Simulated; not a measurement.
Runs of the program on ScGe. The structure is orthorhombic, space group Cmcm (No. 63). Conventional cell: a = 4.010 Å, b = 10.102 Å, c = 3.775 Å, α = 90.00°, β = 90.00°, γ = 90.00°. Ge (site symmetry m2m) is surrounded by 2 Ge at 2.61 Å and 5 Sc at 2.76 to 2.80 Å. Sc (site symmetry m2m) has 7 Ge at 2.76 to 3.04 Å as nearest neighbours. The cell comes from a database or a generator and needn't be the stable form of this composition.

| level | cutoff (eV) | gap on the mesh (eV) | pressure (GPa) | largest force (eV/Å) |
| --- | --- | --- | --- | --- |
| PBE0 | 420 | none | -0.9 | (b) |
| r2SCAN | 500 | none | -0.3 | 0.10 |
| HSE06 | 420 | none | -0.5 | 0.10 |
| PBEsol | 420 | none | -2.7 | 0.13 |
| LDA | 420 | none | (a) | 0.15 |

Alike in all rows: task projected density of states; potentials or basis built-in PAW; no spin polarisation; cell as given; k mesh 4 × 4 × 4; smearing fermi-dirac 0.05 eV; the mesh is coarse, so values aren't converged.

Estimate the missing entries.

(a) -5.7; (b) 0.11.

Caveats: all runs use coarse meshes; the PAW data sets come from PBE, with cores solved anew for the run's functional, which leaves a small shift of forces and pressure; the density of states is complete only up to the lowest level of the last band computed; the thresholds are loose for stress (some runs).

A k mesh can miss the band edges, and the runs leave out spin-orbit coupling on Ge.

A gap of «none» marks a metal or a gap under the smearing width.

Cost: 5 timed runs behind this (inputs of 4 atoms) took 4.5 to 55 s of wall time each (median 10 s), on 2 threads of Arm Neoverse V2. Launch command: `dft run input.yaml --threads 2 --pin off --max-ram 5632MiB --backend cpu --events-out ev --progress --plain --runs-dir out`. The hosts were shared, so the times are rough. The program was a development build.
